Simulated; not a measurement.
GdBi under changes of volume

One of the cells (32.589 Å³/atom); the others are scaled copies at fixed shape and fractional positions:

```xyz
2
Lattice="0.0000 3.1941 3.1941 3.1941 0.0000 3.1941 3.1941 3.1941 0.0000" Properties=species:S:1:pos:R:3 pbc="T T T"
Bi    3.1941    3.1941    3.1941
Gd    0.0000    0.0000    0.0000
```

The cell is a database's computed one.

```yaml
Program: an electronic-structure code
Functional: r2SCAN
Potentials_or_basis: built-in PAW
Cutoff: "500 eV (not typed: the program's choice for these potentials)"
k_mesh: 7 × 7 × 7
Occupations: fermi-dirac, width 0.05 eV
Spin: collinear spin, ferromagnetic start
Starting_moments: "[0.0, 7.0] μB"
```

```csv
volume (Å³/atom),energy over the lowest point (meV/atom),pressure (GPa)
30.633,20.60,3.7
31.285,8.37,2.3
31.937,1.69,1.0
32.589,0.00,-0.2
33.240,2.84,-1.2
33.892,9.76,-2.2
34.544,?,?
```

Problem. What does the run at 34.544 Å³/atom give?

Solution. Energy over the lowest point 20.38 meV/atom; pressure -3.0 GPa.

Worked out: A Birch-Murnaghan fit of order 3 (a polynomial in V^(-2/3)) to the other rows has its minimum at 32.49 Å³/atom with B0 = V·E''(V) = 56 GPa and B' = 4.0. It gives 20.38 meV/atom at 34.544 Å³/atom, against the run's 20.38, and -dE/dV = -3.0 GPa, against -3.0.

Energies are extrapolated to zero smearing.

Caveats: the magnetic or orbital state may not be the lowest; without U or exact exchange the f levels are misplaced, which can shift volumes; the PAW data sets come from PBE, with cores solved anew for the run's functional, which leaves a small shift of forces and pressure.

Timing: 7 timed runs behind this (r2SCAN single point; inputs of 2 atoms) took 6.2 to 9.2 s of wall time each (median 7.5 s), on 2 threads of AMD EPYC 7R13 (Zen 3). Launch command: `dft run input.yaml --threads 2 --pin off --max-ram 5632MiB --backend cpu --events-out ev --progress --plain --runs-dir out`. The hosts were shared, so the times are rough. The program was a development build.
